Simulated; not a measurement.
Runs of the program on CsCaF3. It takes space group Pm-3m (No. 221, cubic). The conventional cell has a = 4.521 Å, b = 4.521 Å, c = 4.521 Å, α = 90.00°, β = 90.00°, γ = 90.00°. Cs (site symmetry m-3m) has 12 F at 3.20 Å as nearest neighbours. Ca (site symmetry m-3m) has 6 F at 2.26 Å as nearest neighbours. F (site symmetry 4/mmm) has 2 Ca at 2.26 Å as nearest neighbours. The cell comes from a database or a generator and needn't be the stable form of this composition.

```tsv
task	level	cell	cutoff (eV)	points for each segment of the path	gap on the mesh (eV)	pressure (GPa)	relaxed volume (Å³/atom)
relaxation of cell and atoms	LDA	relaxed	420	-	7.31	0.0	17.12
band structure	r2SCAN	as given	500	14	8.03	(b)	-
band structure	LDA	as given	420	14	(a)	(c)	-
relaxation of cell and atoms	PBEsol	relaxed	420	-	7.10	0.0	18.15
band structure	PBEsol	as given	420	14	6.98	-0.9	-
```

Alike in all rows: potentials or basis built-in PAW; no spin polarisation; k mesh 6 × 6 × 6; smearing fermi-dirac 0.05 eV.

Problem. Estimate the missing entries.

Solution. (a) 6.83; (b) -0.1; (c) -4.1.

Caveats: spin-orbit coupling is left out, which moves the levels of the heavy elements; the PAW data sets come from PBE, with cores solved anew for the run's functional, which leaves a small shift of forces and pressure; the plane-wave basis is chosen anew once the cell has moved, so the energies of steps on either side of that aren't comparable (some runs).

A k mesh can miss the band edges, and the runs leave out spin-orbit coupling on Cs.

Runs at the PBE level aren't shown here.

Wall time of the runs with 5 atoms in the input: PBEsol band structure, 1.4 s; LDA band structure, 1.8 s; LDA cell relaxation, 2.3 s; PBEsol cell relaxation, 2.5 s; r2SCAN band structure, 3.1 s. They ran on 2 threads of AMD EPYC 9R45 (Zen 5). The times give a sense of scale, and aren't a controlled comparison. The hosts were shared, so the times are rough. The program was a development build.
